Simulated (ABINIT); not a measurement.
# MgTe (Fm-3m) in ABINIT: single point with PBE

Aim: the single point of MgTe with PBE.

Everything below comes from runs of ABINIT 10.8.3 (patched build). Logs are shortened: lines on timing, memory, paths and dates and some standing lists are left out, and cuts for length are marked. The log counts tension as positive stress, the text compression.

## 1. Starting point

The structure is cubic, space group Fm-3m (No. 225). Conventional cell: a = 5.945 Å, b = 5.945 Å, c = 5.945 Å, α = 90.00°, β = 90.00°, γ = 90.00°. Te (site symmetry m-3m) is surrounded by 6 Mg at 2.97 Å. Mg (site symmetry m-3m) has 6 Te at 2.97 Å as nearest neighbours.

The cell comes from a database or a generator and needn't be the stable form of this composition.

## 2. Single point, PBE

Contents of run.abi:

```
pp_dirpath "./"
pseudos "Te.GGA_PBE-JTH.xml, Mg.GGA_PBE-JTH.xml"

acell 3*1.0 Angstrom
rprim
     0.0000000000     2.9723952200     2.9723952200
     2.9723952200     0.0000000000     2.9723952200
     2.9723952200     2.9723952200     0.0000000000
ntypat 2
znucl 52 12
natom 2
typat 1 2
xred
     0.5000000000     0.5000000000     0.5000000000
     0.0000000000     0.0000000000     0.0000000000

ecut 14.0
pawecutdg 28.0
pawxcdev 0

kptopt 1
ngkpt 6 6 6
nshiftk 1
shiftk 0.0 0.0 0.0

ixc 11

nband 12
occopt 3
tsmear 0.05 eV

nstep 100
tolvrs 1.0e-9

iomode 3
prtwf 0
prteig 0
prtebands 0
enunit 1
prtden 1
prtvha 1
prtvclmb 1
prtpot 1
```

Potentials or basis: JTH PAW PBE v2.0.

On the command line:

```
> abinit run.abi > log 2>&1
```

run.abo:

```text
.Version 10.8.3 of ABINIT
 Symmetries : space group Fm -3 m (#225); Bravais cF (face-center cubic)
================================================================================
 Values of the parameters that define the memory need of the present run
     intxc =       0    ionmov =       0      iscf =      17    lmnmax =       8
     lnmax =       4     mgfft =      30  mpssoang =       2    mqgrid =    3001
     natom =       2  nloc_mem =       2    nspden =       1   nspinor =       1
    nsppol =       1      nsym =      48    n1xccc =       1    ntypat =       2
    occopt =       3   xclevel =       2
       mpw =         911          nfft =       27000          nkpt =          16
 PAW method is used; the additional fine FFT grid is defined by:
   mgfftf=        40    nfftf =     64000
================================================================================
================================================================================

--------------------------------------------------------------------------------
------------- Echo of variables that govern the present computation ------------
--------------------------------------------------------------------------------
 -outvars: echo values of preprocessed input variables --------
            acell      1.8897261259E+00  1.8897261259E+00  1.8897261259E+00 Bohr
              amu      1.27600000E+02  2.43050000E+01
             ecut      1.40000000E+01 Hartree
           enunit           1
              ixc          11
         kptrlatt        6    0    0      0    6    0      0    0    6
          kptrlen      4.76619350E+01
            natom           2
            nband          12
            ngfft          30      30      30
          ngfftdg          40      40      40
             nkpt          16
            nstep         100
             nsym          48
           ntypat           2
           occopt           3
        pawecutdg      2.80000000E+01 Hartree
         pawxcdev           0
        prtebands           0
           prteig           0
           prtpot           1
         prtvclmb           1
           prtvha           1
            prtwf           0
            rprim      0.0000000000E+00  2.9723952200E+00  2.9723952200E+00
                       2.9723952200E+00  0.0000000000E+00  2.9723952200E+00
                       2.9723952200E+00  2.9723952200E+00  0.0000000000E+00
          spgroup         225
           tolvrs      1.00000000E-09
           tsmear      1.83746611E-03 Hartree
            typat      1  2
           useylm           1
           xangst      2.9723952200E+00  2.9723952200E+00  2.9723952200E+00
                       0.0000000000E+00  0.0000000000E+00  0.0000000000E+00
            xcart      5.6170129038E+00  5.6170129038E+00  5.6170129038E+00
                       0.0000000000E+00  0.0000000000E+00  0.0000000000E+00
             xred      5.0000000000E-01  5.0000000000E-01  5.0000000000E-01
                       0.0000000000E+00  0.0000000000E+00  0.0000000000E+00
            znucl       52.00000   12.00000

================================================================================

 chkinp: Checking input parameters for consistency.

================================================================================
== DATASET  1 ==================================================================

--- !DatasetInfo
iteration_state: {dtset: 1, }
dimensions: {natom: 2, nkpt: 16, mband: 12, nsppol: 1, nspinor: 1, nspden: 1, mpw: 911, }
cutoff_energies: {ecut:  14.0, pawecutdg:  28.0, }
electrons: {nelect:   1.60000000E+01, charge:   0.00000000E+00, occopt:   3.00000000E+00, tsmear:   1.83746611E-03, }
meta: {optdriver: 0, ionmov: 0, optcell: 0, iscf: 17, paral_kgb: 0, }
...

 Exchange-correlation functional for the present dataset will be:
  GGA: Perdew-Burke-Ernzerhof functional - ixc=11
  J.P.Perdew, K.Burke, M.Ernzerhof, PRL 77, 3865 (1996)

 Real(R)+Recip(G) space primitive vectors, cartesian coordinates (Bohr,Bohr^-1):
 R(1)=  0.0000000  5.6170129  5.6170129  G(1)= -0.0890153  0.0890153  0.0890153
 R(2)=  5.6170129  0.0000000  5.6170129  G(2)=  0.0890153 -0.0890153  0.0890153
 R(3)=  5.6170129  5.6170129  0.0000000  G(3)=  0.0890153  0.0890153 -0.0890153
 Unit cell volume ucvol=  3.5444288E+02 bohr^3
 Angles (23,13,12)=  6.00000000E+01  6.00000000E+01  6.00000000E+01 degrees

 Coarse grid specifications (used for wave-functions):

 getcut: wavevector=  0.0000  0.0000  0.0000  ngfft=  30  30  30
         ecut(hartree)=     14.000   => boxcut(ratio)=   2.24468

 getcut : COMMENT -
  Note that boxcut > 2.2 ; recall that boxcut=Gcut(box)/Gcut(sphere) = 2
  is sufficient for exact treatment of convolution.
  Such a large boxcut is a waste : you could raise ecut
  e.g. ecut=   17.635000 Hartrees makes boxcut=2

 Fine grid specifications (used for densities):

 getcut: wavevector=  0.0000  0.0000  0.0000  ngfft=  40  40  40
         ecut(hartree)=     28.000   => boxcut(ratio)=   2.11395

--- Pseudopotential description ------------------------------------------------
- pspini: atom type   1  psp file is ./Te.GGA_PBE-JTH.xml
 Pseudopotential format is: paw10
 basis_size (lnmax)=  4 (lmn_size=  8), orbitals=   0   0   1   1
 Spheres core radius: rc_sph= 2.31107438
 Shapefunction is SIN type: shapef(r)=[sin(pi*r/rshp)/(pi*r/rshp)]**2
 Radius for shape functions =  2.10488624
 Compensation charge density is not taken into account in XC energy/potential

- pspini: atom type   2  psp file is ./Mg.GGA_PBE-JTH.xml
 Pseudopotential format is: paw10
 basis_size (lnmax)=  4 (lmn_size=  8), orbitals=   0   0   1   1
 Spheres core radius: rc_sph= 1.90157919
 Shapefunction is SIN type: shapef(r)=[sin(pi*r/rshp)/(pi*r/rshp)]**2
 Radius for shape functions =  1.70710089
 Compensation charge density is not taken into account in XC energy/potential

   1.94823042E+03                                ecore*ucvol(ha*bohr**3)
--------------------------------------------------------------------------------

================================================================================

--- !BeginCycle
iteration_state: {dtset: 1, }
solver: {iscf: 17, nstep: 100, nline: 4, wfoptalg: 10, }
tolerances: {tolvrs: 1.00E-09, }
...

     iter   Etot(hartree)      deltaE(h)  residm     nres2
 ETOT  1  -70.669966810910    -7.067E+01 1.241E+01 1.076E+00
 ETOT  2  -71.966589878585    -1.297E+00 1.034E-02 8.877E-01
 ETOT  3  -71.955797955702     1.079E-02 9.331E-03 2.389E-01
 ETOT  4  -71.953303955032     2.494E-03 1.881E-03 9.700E-03
 ETOT  5  -71.953352730074    -4.878E-05 3.501E-04 1.254E-03
 ETOT  6  -71.953357968867    -5.239E-06 3.186E-04 5.419E-04
 ETOT  7  -71.953349953610     8.015E-06 1.544E-04 2.560E-05
 ETOT  8  -71.953349866656     8.695E-08 1.961E-04 8.061E-07
 ETOT  9  -71.953349869840    -3.185E-09 8.016E-05 6.746E-08
 ETOT 10  -71.953349869492     3.482E-10 9.852E-05 6.166E-09
 ETOT 11  -71.953349869498    -5.670E-12 3.821E-05 2.599E-10

 At SCF step   11       nres2   =  2.60E-10 < tolvrs=  1.00E-09 =>converged.

 Cartesian components of stress tensor (hartree/bohr^3)
  sigma(1 1)= -2.03652725E-05  sigma(3 2)=  0.00000000E+00
  sigma(2 2)= -2.03652725E-05  sigma(3 1)=  0.00000000E+00
  sigma(3 3)= -2.03652725E-05  sigma(2 1)=  0.00000000E+00

--- !ResultsGS
iteration_state: {dtset: 1, }
comment   : Summary of ground state results
lattice_vectors:
- [  0.0000000,   5.6170129,   5.6170129, ]
- [  5.6170129,   0.0000000,   5.6170129, ]
- [  5.6170129,   5.6170129,   0.0000000, ]
lattice_lengths: [   7.94366,    7.94366,    7.94366, ]
lattice_angles: [ 60.000,  60.000,  60.000, ] # degrees, (23, 13, 12)
lattice_volume:   3.5444288E+02
convergence: {deltae: -5.670E-12, res2:  2.599E-10, residm:  3.821E-05, diffor: null, }
etotal    :  -7.19533499E+01
entropy   :   0.00000000E+00
fermie    :  -1.05703074E-01
cartesian_stress_tensor: # hartree/bohr^3
- [ -2.03652725E-05,   0.00000000E+00,   0.00000000E+00, ]
- [  0.00000000E+00,  -2.03652725E-05,   0.00000000E+00, ]
- [  0.00000000E+00,   0.00000000E+00,  -2.03652725E-05, ]
pressure_GPa:   5.9917E-01
xred      :
- [  5.0000E-01,   5.0000E-01,   5.0000E-01, Te]
- [  0.0000E+00,   0.0000E+00,   0.0000E+00, Mg]
cartesian_forces: # hartree/bohr
- [ -0.00000000E+00,  -0.00000000E+00,  -0.00000000E+00, ]
- [ -0.00000000E+00,  -0.00000000E+00,  -0.00000000E+00, ]
force_length_stats: {min:   0.00000000E+00, max:   0.00000000E+00, mean:   0.00000000E+00, }
...

 Integrated electronic density in atomic spheres:
 ------------------------------------------------
 Atom  Sphere_radius  Integrated_density
    1        2.31107          3.23122305
    2        1.90158          8.17241103

================================================================================

 ----iterations are completed or convergence reached----

 Mean square residual over all n,k,spin=   20.104E-08; max=  38.205E-06
 reduced coordinates (array xred) for    2 atoms
       0.500000000000      0.500000000000      0.500000000000
       0.000000000000      0.000000000000      0.000000000000
 rms dE/dt=  0.0000E+00; max dE/dt=  0.0000E+00; dE/dt below (all hartree)
    1       0.000000000000      0.000000000000      0.000000000000
    2       0.000000000000      0.000000000000      0.000000000000

 cartesian coordinates (angstrom) at end:
    1      2.97239522000000     2.97239522000000     2.97239522000000
    2      0.00000000000000     0.00000000000000     0.00000000000000

 cartesian forces (hartree/bohr) at end:
    1     -0.00000000000000    -0.00000000000000    -0.00000000000000
    2     -0.00000000000000    -0.00000000000000    -0.00000000000000
 frms,max,avg= 0.0000000E+00 0.0000000E+00   0.000E+00  0.000E+00  0.000E+00 h/b

 cartesian forces (eV/Angstrom) at end:
    1     -0.00000000000000    -0.00000000000000    -0.00000000000000
    2     -0.00000000000000    -0.00000000000000    -0.00000000000000
 frms,max,avg= 0.0000000E+00 0.0000000E+00   0.000E+00  0.000E+00  0.000E+00 e/A
 length scales=  1.889726125908  1.889726125908  1.889726125908 bohr
              =  1.000000000000  1.000000000000  1.000000000000 angstroms
 Fermi (or HOMO) energy (eV) =  -2.87633   Average Vxc (eV)=  -9.03952
 Eigenvalues (   eV  ) for nkpt=  16  k points:
 kpt#   1, nband= 12, wtk=  0.00463, kpt=  0.0000  0.0000  0.0000 (reduced coord)
 -79.17009  -45.91301  -45.91301  -45.91301  -14.51737   -3.08954   -3.08954   -3.08954
  -0.90269    2.96421    2.96421    2.96421
 prteigrs : prtvol=0 or 1, do not print more k-points.

--- !EnergyTerms
iteration_state     : {dtset: 1, }
comment             : Components of total free energy in Hartree
kinetic             :  5.94374741323213E+00
hartree             :  1.75775028055334E+01
xc                  : -5.29069970680347E+00
Ewald energy        : -3.35725233850090E+01
psp_core            :  5.49659907056552E+00
local_psp           : -5.16101355175729E+01
PAW spherical_terms : -1.04978101207420E+01
internal            : -7.19533194407963E+01
'-kT*entropy'       : -1.23742369596242E-05
total_energy        : -7.19533318150333E+01
total_energy_eV     : -1.95794990370410E+03
...

--- !EnergyTermsDC
iteration_state     : {dtset: 1, }
comment             : '"Double-counting" decomposition of free energy'
band_energy         : -1.81015614033193E+01
Ewald energy        : -3.35725233850090E+01
psp_core            :  5.49659907056552E+00
xc_dc               : -1.82690665621994E+01
PAW spherical_terms : -7.50678521529881E+00
internal            : -7.19533374952609E+01
'-kT*entropy'       : -1.23742369596242E-05
total_energy_dc     : -7.19533498694979E+01
total_energy_dc_eV  : -1.95795039499111E+03
...

--- !EnergyTermsWithPAWCore
iteration_state     : {dtset: 1, }
comment             : 'Components of total free energy, including PAW core contributions'
Total energy        : -6.99498850746547E+03
Total energy DC     : -6.99498852551993E+03
Total energy (eV)   : -1.90343334062841E+05
Total energy DC (eV): -1.90343334554128E+05
...

 Cartesian components of stress tensor (hartree/bohr^3)
  sigma(1 1)= -2.03652725E-05  sigma(3 2)=  0.00000000E+00
  sigma(2 2)= -2.03652725E-05  sigma(3 1)=  0.00000000E+00
  sigma(3 3)= -2.03652725E-05  sigma(2 1)=  0.00000000E+00

-Cartesian components of stress tensor (GPa)         [Pressure=  5.9917E-01 GPa]
- sigma(1 1)= -5.99167004E-01  sigma(3 2)=  0.00000000E+00
- sigma(2 2)= -5.99167004E-01  sigma(3 1)=  0.00000000E+00
- sigma(3 3)= -5.99167004E-01  sigma(2 1)=  0.00000000E+00

== END DATASET(S) ==============================================================
================================================================================

 -outvars: echo values of variables after computation  --------
            acell      1.8897261259E+00  1.8897261259E+00  1.8897261259E+00 Bohr
           etotal     -7.1953349869E+01
            fcart     -0.0000000000E+00 -0.0000000000E+00 -0.0000000000E+00
                      -0.0000000000E+00 -0.0000000000E+00 -0.0000000000E+00
            rprim      0.0000000000E+00  2.9723952200E+00  2.9723952200E+00
                       2.9723952200E+00  0.0000000000E+00  2.9723952200E+00
                       2.9723952200E+00  2.9723952200E+00  0.0000000000E+00
           strten     -2.0365272536E-05 -2.0365272536E-05 -2.0365272536E-05
                       0.0000000000E+00  0.0000000000E+00  0.0000000000E+00
           xangst      2.9723952200E+00  2.9723952200E+00  2.9723952200E+00
                       0.0000000000E+00  0.0000000000E+00  0.0000000000E+00
             xred      5.0000000000E-01  5.0000000000E-01  5.0000000000E-01
                       0.0000000000E+00  0.0000000000E+00  0.0000000000E+00
 Calculation completed.
```

It took 9.1 s on 1 thread of AMD EPYC 7R43 (Zen 3), shared host; peak memory 0.09 GiB.

Results:

* Free energy: -1957.9504 eV
* Band gap on the k mesh: 0.40 eV, indirect (least direct gap 2.19 eV)
* Valence electrons inside the program's atomic spheres: Te 3.23; Mg 8.17

Caveat: the cutoff is too short for stress, so the log's stress isn't used; spin-orbit coupling is left out, which moves the levels of the heavy elements. A k mesh can miss the band edges.
